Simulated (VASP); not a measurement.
The system is TlS.

```
Tl S
1.0
     3.59564    0.00000    0.00000
     0.00000    3.59564    0.00000
     0.00000    0.00000    3.59564
Tl S
1 1
Direct
  0.50000 0.50000 0.50000
  0.00000 0.00000 0.00000
```

The cell comes from a database or a generator and needn't be the stable form of this composition.

- Program: VASP 6.6.1
- Task: single point
- Functional: PBE
- Potentials or basis: VASP PAW PBE potentials, release 64 (Tl_d, S)
- Cutoff: 520 eV
- k mesh: 7 × 7 × 7
- Occupations: fermi-dirac, width 0.05 eV
- Spin: no spin polarisation

On this cell: pressure 0.2 GPa; band gap on the k mesh none (metal or under the smearing width).

The same run follows on a disturbed copy (atoms moved at random, drawn with an rms of 0.05 Å):

```
CELL_PARAMETERS angstrom
3.59564 0.00000 0.00000
0.00000 3.59564 0.00000
0.00000 0.00000 3.59564
ATOMIC_POSITIONS crystal
Tl 0.48472 0.49912 0.51383
S 0.00138 0.99913 0.00090
```

What changes?

The energy (extrapolated to zero smearing) moves by -0.0 meV/atom; pressure 0.2 GPa; band gap on the k mesh none (metal or under the smearing width).

Of two timed runs behind this (PBE single point; inputs of 2 atoms), the shorter took 6.9 s of wall time and the longer 26 s, on one MPI rank of Intel Xeon 6975P-C (Granite Rapids). Launch command: `mpirun -np 1 vasp_std > vasp.out`. The hosts were shared with other jobs, which can slow a run.
